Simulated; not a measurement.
# ZnPd: straining the crystal, uniaxial strain along a

The task here is to estimate one member of a computed series from the others.

Method: DFT PBEsol, scalar-relativistic, plane waves, PAW.

2 further runs of the same task are left out: 2 set aside as unsound or not needed.

### The system as given

The structure is tetragonal, space group P4/mmm (No. 123). Conventional cell: a = 2.853 Å, b = 2.853 Å, c = 3.366 Å, α = 90.00°, β = 90.00°, γ = 90.00°. Zn (site symmetry 4/mmm) has 8 Pd at 2.63 Å and 4 Zn at 2.85 Å as nearest neighbours. Around Pd (site symmetry 4/mmm) lie 8 Zn at 2.63 Å and 4 Pd at 2.85 Å.

Coordinates:

```cif
data_structure
_symmetry_space_group_name_H-M 'P 1'
_symmetry_Int_Tables_number 1
_cell_length_a 2.8530
_cell_length_b 2.8530
_cell_length_c 3.3665
_cell_angle_alpha 90.000
_cell_angle_beta 90.000
_cell_angle_gamma 90.000
_cell_volume 27.40
loop_
_atom_site_label
_atom_site_type_symbol
_atom_site_fract_x
_atom_site_fract_y
_atom_site_fract_z
_atom_site_occupancy
Zn1 Zn 0.50000 0.50000 0.50000 1
Pd1 Pd 0.00000 0.00000 0.00000 1
```

It goes back to an entry of the Materials Project, which need not be the stable form.

This cell was relaxed beforehand with the same method: volume 13.70 Å³/atom, gap on the mesh none (metal).

The unstrained cell comes from an earlier run at this level (2 atoms, E(σ→0) -10188.7184 eV, gap none (metal)).

The first run:

Contents of input.yaml:

```yaml
crystal:
  lattice:
    - [2.8244393568, 0.0, 0.0]
    - [0.0, 2.8601014699, 0.0]
    - [0.0, 0.0, 3.3748897713]
  atoms:
    - { symbol: Zn, position: [0.5, 0.5, 0.5] }
    - { symbol: Pd, position: [0.0, 0.0, 0.0] }
basis:
  ecutwfc: 420
kpoints:
  mp_grid: { grid: [14, 14, 12] }
hamiltonian:
  xc: pbesol
scf:
  occupations: { method: gaussian, width: 0.1 }
output:
  forces: true
  stress: true
  eigenvalues: true
relax:
  adjacent_minimum: "off"
  f_tol: 0.008
  max_steps: 40
  cell: { stress_tol: 0.05, fix: [a, angles] }
```

Among the steps run: At -1.0 %; Strain +1.0 %; Strain -2.0 %; Strain +2.0 %; At -3.0 %; Strain +3.0 %.

One table of the session follows, with a row left open; its other results are not shown here.

It belongs to the step «Energy and stress against strain (a metal throughout)». Lengths are those of the vectors of the cell that was run; stresses in GPa:

| strain (%) | ΔE (meV/atom) | a (Å) | c (Å) |
| --- | --- | --- | --- |
| -3.0 | 7.4 | 2.767 | 3.435 |
| -2.0 | 3.1 | 2.796 | 3.411 |
| -1.0 | ? | ? | ? |
| +0.0 | 0.0 | 2.853 | 3.366 |
| +1.0 | 0.7 | 2.881 | 3.340 |
| +2.0 | 2.5 | 2.910 | 3.313 |
| +3.0 | 5.3 | 2.939 | 3.285 |

**Question.** Estimate the row for strain (%) = -1.0.

Worked estimate for «ΔE (meV/atom)». A straight line through the neighbours (-2.0, 3.1) and (0.0, 0.0) gives 3.1 + (0.0 − 3.1) × (-1.0 + 2.0) / (0.0 + 2.0) = 1.6; a parabola fitted to 4 rows on both sides gives 0.7.

**Answer.** ΔE (meV/atom): 0.7; a (Å): 2.824; c (Å): 3.389. In «ΔE (meV/atom)» the line misses by +0.9 and the parabola by 0.0.

ΔE is over the unstrained cell. Stress in GPa, positive in compression, on the Cartesian axes of the input. 

Wall times with 2 atoms in the input: PBEsol single point, 6.5 s; PBEsol cell relaxation (7 runs), 46 to 70 s each. They ran on one thread (processor not recorded). The times give a sense of scale, and aren't a controlled comparison. The program was a development build.
